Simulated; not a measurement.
Crystal: YN.

```
CELL_PARAMETERS angstrom
0.00000 2.43850 2.43850
2.43850 0.00000 2.43850
2.43850 2.43850 0.00000
ATOMIC_POSITIONS crystal
Y 0.00000 0.00000 0.00000
N 0.50000 0.50000 0.50000
```

Program: an electronic-structure code. Alike in all runs: potentials or basis all-electron LAPW, scalar-relativistic; no spin polarisation; cell as given; cutoff (eV) 246; smearing fermi-dirac 0.05 eV; basis error allowed 0.001 eV/atom.

Problem. Order these runs on this cell by their pressure, lowest first.
A. level PBEsol; k mesh 7 × 7 × 7
B. level PBEsol+U; U Y d U = 4 eV; k mesh 9 × 9 × 9
C. level PBEsol+U; U Y d U = 8 eV; k mesh 9 × 9 × 9
D. level PBEsol+U; U Y d U = 6 eV; k mesh 9 × 9 × 9
E. level PBEsol+U; U Y d U = 2 eV; k mesh 9 × 9 × 9

Solution. A (-2.0 GPa), E (1.2 GPa), B (4.7 GPa), D (8.6 GPa), C (12.8 GPa).

Caveats: U is the effective U less J, on atomic orbitals that reach past the spheres (some runs).

Time and hardware: 5 timed runs behind this (inputs of 2 atoms) took 5.8 to 7 s of wall time each (median 6 s), on one thread of Arm Neoverse V1 or Intel Xeon Platinum 8488C (Sapphire Rapids). Among them: PBEsol band structure, 7 s. The hosts were shared, and the program was a development build.
